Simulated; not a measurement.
Input of a run:

The input input.yaml:

```yaml
crystal:
  lattice:
    - [0.0, 3.6610350593, 3.6610350593]
    - [3.6610350593, 0.0, 3.6610350593]
    - [3.6610350593, 3.6610350593, 0.0]
  atoms:
    - { symbol: Cs, position: [0.0, 0.0, 0.0] }
    - { symbol: Br, position: [0.5, 0.5, 0.5] }
kpoints:
  mp_grid: { grid: [6, 6, 6] }
scf:
  occupations: { method: fermi_dirac, width: 0.05 }
hamiltonian:
  xc: lda
  pseudopotentials: { kind: all_electron, lapw: { basis_error: 0.001 } }
output:
  forces: true
  stress: true
relax:
  f_tol: 0.005
  max_steps: 60
  cell: {}
```

Potentials or basis: all-electron LAPW, scalar-relativistic.

Command:

```bash
$ dft run input.yaml --threads 1 --pin off --max-ram 3072MiB --backend cpu --events-out ev --progress --plain --runs-dir out
```

Problem. Predict the relaxed cell.

Solution. a = 4.968 Å, b = 4.968 Å, c = 4.968 Å, α = 60.00°, β = 60.00°, γ = 60.00°.

Problem. What does it give for the band gap on the k mesh?

Solution. 4.23 eV.

Problem. What does it give for the relaxed volume?

Solution. 43.34 Å³/atom.

Problem. What does it give for the space group after relaxing (to 0.05 Å)?

Solution. Fm-3m (No. 225).

Step by step:
```csv
step,energy change (eV),largest force (eV/Å),volume (Å³)
1,0.0000,0.0000,98.14
2,-0.0379,0.0000,93.30
3,-0.0575,0.0000,84.51
4,-0.0604,0.0000,87.03
5,-0.0604,0.0000,86.69
6,-0.0604,0.0000,86.69
```

Caveat: spin-orbit coupling is left out, which moves the levels of the heavy elements. As with any semilocal functional, this LDA gap is likely too small.

The LDA cell relaxation behind this (2 atoms in its input) took 23 s on one thread of Arm Neoverse N1, with a peak memory of 0.25 GiB. The host was shared, and the program was a development build.
